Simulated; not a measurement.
This script for the program, Python API starts 3 runs on SnBr2, space group P-3m1. What input does the engine get in each?

`drho.py`
```python
import warnings

import dft as az
import numpy as np

vectors0 = np.array([
    [4.32981, 0.0, 0.0],
    [-2.164905, 3.749725, 0.0],
    [0.0, 0.0, 6.559905],
])
sites = [
    ("Sn", (0.0, 0.0, 0.5)),
    ("Br", (2 / 3, 1 / 3, 0.244996)),
    ("Br", (1 / 3, 2 / 3, 0.755004)),
]


def build(cell):
    crystal = az.Crystal(lattice=az.Lattice.of(cell))
    for symbol, position in sites:
        crystal = crystal.atom(symbol, position)
    return crystal


def main() -> None:
    warnings.simplefilter("ignore", az.DeckWarning)

    def solve(crystal):
        return (
            crystal.calculation()
            .occupations("Fermi-Dirac", width=100 * az.meV)
            .functional("PBEsol")
            .basis(460, grid_basis="typed")
            .kpoints(6, 6, 4)
            .density()
            .run(threads=1)
        )


    whole = solve(build(vectors0))
    difference = whole.density().channels[0].density_e_per_ang3.copy()
    binding = whole.report["free_energy_ev"]
    for element in ["Sn", "Br"]:
        part = az.Crystal(lattice=az.Lattice.of(vectors0))
        for symbol, position in sites:
            if symbol == element:
                part = part.atom(symbol, position)
        alone = solve(part)
        difference -= alone.density().channels[0].density_e_per_ang3
        binding -= alone.report["free_energy_ev"]
        print(f"{element} sublattice: {alone.report['n_electrons']:g} electrons, {alone.report['n_iterations']} iterations")

    voxel = abs(np.linalg.det(vectors0)) / difference.size
    print(f"energy of the crystal less its unpolarised sublattices: {binding / len(sites):.4f} eV/atom")
    print(f"net charge of the difference {difference.sum() * voxel:.5f} e, charge rearranged {0.5 * np.abs(difference).sum() * voxel:.3f} e")
    print(f"extremes {difference.min():.4f} and {difference.max():.4f} e/A^3")
    for (symbol, position) in sites:
        index = tuple(int(round(p * n)) % n for p, n in zip(position, difference.shape))
        print(f"  change of the pseudo-density at the grid point nearest {symbol}: {difference[index]:+.4f} e/A^3")
    profile = difference.mean(axis=(0, 1))
    print("planar mean along the third vector:", np.round(profile[:: max(len(profile) // 12, 1)], 4))


if __name__ == "__main__":
    main()
```

Run 1:
```yaml
crystal:
  lattice:
    - [4.32981, 0.0, 0.0]
    - [-2.164905, 3.749725, 0.0]
    - [0.0, 0.0, 6.559905]
  atoms:
    - { symbol: Sn, position: [0.0, 0.0, 0.5] }
    - { symbol: Br, position: [0.6666666666666666, 0.3333333333333333, 0.244996] }
    - { symbol: Br, position: [0.3333333333333333, 0.6666666666666666, 0.755004] }
basis:
  ecutwfc: 460.0
  fft_grid_basis: typed
kpoints:
  mp_grid:
    grid: [6, 6, 4]
hamiltonian:
  xc: pbesol
scf:
  occupations:
    method: fermi_dirac
    width: 0.1
output:
  write_density: true
```

Run 2, against run 1:
```diff
-    - { symbol: Br, position: [0.6666666666666666, 0.3333333333333333, 0.244996] }
-    - { symbol: Br, position: [0.3333333333333333, 0.6666666666666666, 0.755004] }
```

Run 3, against run 1:
```diff
-    - { symbol: Sn, position: [0.0, 0.0, 0.5] }
```

Output of `python drho.py`:
```text
Sn sublattice: 14 electrons, 6 iterations
Br sublattice: 14 electrons, 7 iterations
energy of the crystal less its unpolarised sublattices: -2.2849 eV/atom
net charge of the difference 0.00000 e, charge rearranged 0.478 e
extremes -0.0801 and 0.0559 e/A^3
  change of the pseudo-density at the grid point nearest Sn: -0.0801 e/A^3
  change of the pseudo-density at the grid point nearest Br: -0.0186 e/A^3
  change of the pseudo-density at the grid point nearest Br: -0.0186 e/A^3
planar mean along the third vector: [-0.0018 -0.      0.0039  0.0019  0.0058 -0.0029 -0.0156 -0.0029  0.0058
  0.0019  0.0039 -0.    ]
```

Caveats:
- Densities and potentials on the grid are those of the valence electrons, and inside the cores they hang on the potentials used.
- The structure comes from a database of computed cells and needn't be a stable or known phase.
- Charge moved counts every rearrangement, bonding and polarisation too, and is no transfer between atoms; the bare sublattices are artificial references. Values near the nuclei depend on the potentials.
- Run time: 5.1 s on 1 thread of Arm Neoverse V2 (shared host), peak memory 0.41 GiB.
